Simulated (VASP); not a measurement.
Runs of VASP 6.6.1 on FeAgO2. The structure is trigonal, space group R-3m (No. 166). The conventional cell has a = 3.039 Å, b = 3.039 Å, c = 18.590 Å, α = 90.00°, β = 90.00°, γ = 120.00°. Fe (site symmetry -3m) has 6 O at 2.04 Å as nearest neighbours. Ag (site symmetry -3m) has 2 O at 2.07 Å as nearest neighbours. O (site symmetry 3m) is surrounded by 3 Fe at 2.04 Å and 1 Ag at 2.07 Å. 

| level | spin | U | gap on the mesh (eV) | pressure (GPa) | moment (μB) | largest force (eV/Å) |
| --- | --- | --- | --- | --- | --- | --- |
| PBEsol+U | collinear, ferromagnetic start | Fe d U = 2 eV | 0.38 | -2.2 | 5.00 | 0.05 |
| PBEsol+U | collinear, ferromagnetic start | Fe d U = 6 eV | 1.27 | -4.2 | 5.00 | (a) |
| PBEsol | off | - | none | (c) | - | 1.80 |
| PBEsol | collinear, ferromagnetic start | - | none | -3.7 | 4.58 | (b) |

Alike in all rows: task electric field gradients; potentials or basis VASP PAW PBE potentials, release 64 (Fe, Ag, O); cell as given; k mesh 9 × 9 × 9; cutoff (eV) 520; smearing fermi-dirac 0.02 eV.

Problem. Fill in the values left out.

Solution. (a) 0.36; (b) 0.04; (c) -20.2.

Caveats: the PAW data sets were made with another functional, which shifts forces and pressure a little (some runs); a cell with one magnetic atom can't hold antiferromagnetic order, which such compounds often take (some runs); an odd mesh through Γ misses points on the zone boundary, where band edges often lie (some runs); semilocal functionals often make such compounds metallic where correlation or magnetic order opens a gap, which also shifts bond lengths (some runs); so large a pressure means that the cell lies far from this level's equilibrium, or that cutoff or potentials fall short (some runs); the potentials were made for another functional, which shifts forces and pressure (some runs); an odd number of electrons without spin polarisation forces a metal (some runs).

A k mesh can miss the band edges, and the runs leave out spin-orbit coupling on Ag.

A gap of «none» marks a metal or a gap under the smearing width.

Timing: 4 timed runs behind this (inputs of 4 atoms) took 4.4 to 16 min of wall time each, on one MPI rank of Intel Xeon Platinum 8259CL (Skylake/Cascade Lake). Launch command: `mpirun -np 1 vasp_std > vasp.out`. The hosts were shared, so the times are rough.
